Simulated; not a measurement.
A relaxation computed with an electronic-structure code, from input to last step.

```yaml
crystal:
  lattice:
    - [3.878729, 0.0, 0.0]
    - [0.0, 3.878729, 0.0]
    - [0.0, 0.0, 3.878729]
  atoms:
    - { symbol: Cu, position: [0.5, 0.0, 0.0] }
    - { symbol: Cu, position: [0.0, 0.5, 0.0] }
    - { symbol: Cu, position: [0.0, 0.0, 0.5] }
    - { symbol: Pd, position: [0.5, 0.5, 0.5] }
    - { symbol: "N", position: [0.0, 0.0, 0.0] }
basis:
  ecutwfc: 420
kpoints:
  mp_grid: { grid: [10, 10, 10] }
hamiltonian:
  xc: pbe
scf:
  occupations: { method: gaussian, width: 0.1 }
output:
  forces: true
  stress: true
  eigenvalues: true
  write_density: true
  write_potential: true
  elf: true
  volumetric_format: npy
relax:
  adjacent_minimum: "off"
  f_tol: 0.005
  max_steps: 80
  cell: { stress_tol: 0.05 }
```

```bash
dft run input.yaml --threads 1 --pin off --max-ram 2560MiB --backend cpu --events-out ev --progress --plain --runs-dir out
```

Method: DFT PBE, scalar-relativistic, plane waves, PAW.

Of 4 frames 4 are shown, positions in Å and forces in eV/Å; the SCF threshold varies from step to step. Steps run on the plane waves of an earlier cell, with a Pulay correction in the pressure. The basis is chosen afresh for the last frame, the zero of the energies, and at times for earlier ones too; energy and pressure step there, also at an unchanged geometry.

```xyz
5
Lattice="3.8787 0.0000 0.0000 0.0000 3.8787 0.0000 0.0000 0.0000 3.8787" Properties=species:S:1:pos:R:3:forces:R:3 pbc="T T T" step=1 free_energy_over_end_meV_per_atom=0.15 pressure_GPa=0.77
Cu    1.9394    0.0000    0.0000    0.0000    0.0000    0.0000
Cu    0.0000    1.9394    0.0000    0.0000    0.0000    0.0000
Cu    0.0000    0.0000    1.9394    0.0000    0.0000    0.0000
Pd    1.9394    1.9394    1.9394    0.0000    0.0000    0.0000
N     0.0000    0.0000    0.0000    0.0000    0.0000    0.0000
5
Lattice="3.8822 0.0000 0.0000 0.0000 3.8822 0.0000 0.0000 0.0000 3.8822" Properties=species:S:1:pos:R:3:forces:R:3 pbc="T T T" step=2 free_energy_over_end_meV_per_atom=0.09 pressure_GPa=0.33
Cu    1.9411    0.0000    0.0000    0.0000    0.0000    0.0000
Cu    0.0000    1.9411    0.0000    0.0000    0.0000    0.0000
Cu    0.0000    0.0000    1.9411    0.0000    0.0000    0.0000
Pd    1.9411    1.9411    1.9411    0.0000    0.0000    0.0000
N     0.0000    0.0000    0.0000    0.0000    0.0000    0.0000
5
Lattice="3.8848 0.0000 0.0000 0.0000 3.8848 0.0000 0.0000 0.0000 3.8848" Properties=species:S:1:pos:R:3:forces:R:3 pbc="T T T" step=3 free_energy_over_end_meV_per_atom=0.10 pressure_GPa=0.00
Cu    1.9424    0.0000    0.0000    0.0000    0.0000    0.0000
Cu    0.0000    1.9424    0.0000    0.0000    0.0000    0.0000
Cu    0.0000    0.0000    1.9424    0.0000    0.0000    0.0000
Pd    1.9424    1.9424    1.9424    0.0000    0.0000    0.0000
N     0.0000    0.0000    0.0000    0.0000    0.0000    0.0000
5
Lattice="3.8848 0.0000 0.0000 0.0000 3.8848 0.0000 0.0000 0.0000 3.8848" Properties=species:S:1:pos:R:3:forces:R:3 pbc="T T T" step=4 free_energy_over_end_meV_per_atom=0.00 pressure_GPa=0.01
Cu    1.9424    0.0000    0.0000    0.0000    0.0000    0.0000
Cu    0.0000    1.9424    0.0000    0.0000    0.0000    0.0000
Cu    0.0000    0.0000    1.9424    0.0000    0.0000    0.0000
Pd    1.9424    1.9424    1.9424    0.0000    0.0000    0.0000
N     0.0000    0.0000    0.0000    0.0000    0.0000    0.0000
```

It took 40 s on 1 thread of Arm Neoverse V1, with other jobs on the host, peak memory 0.42 GiB.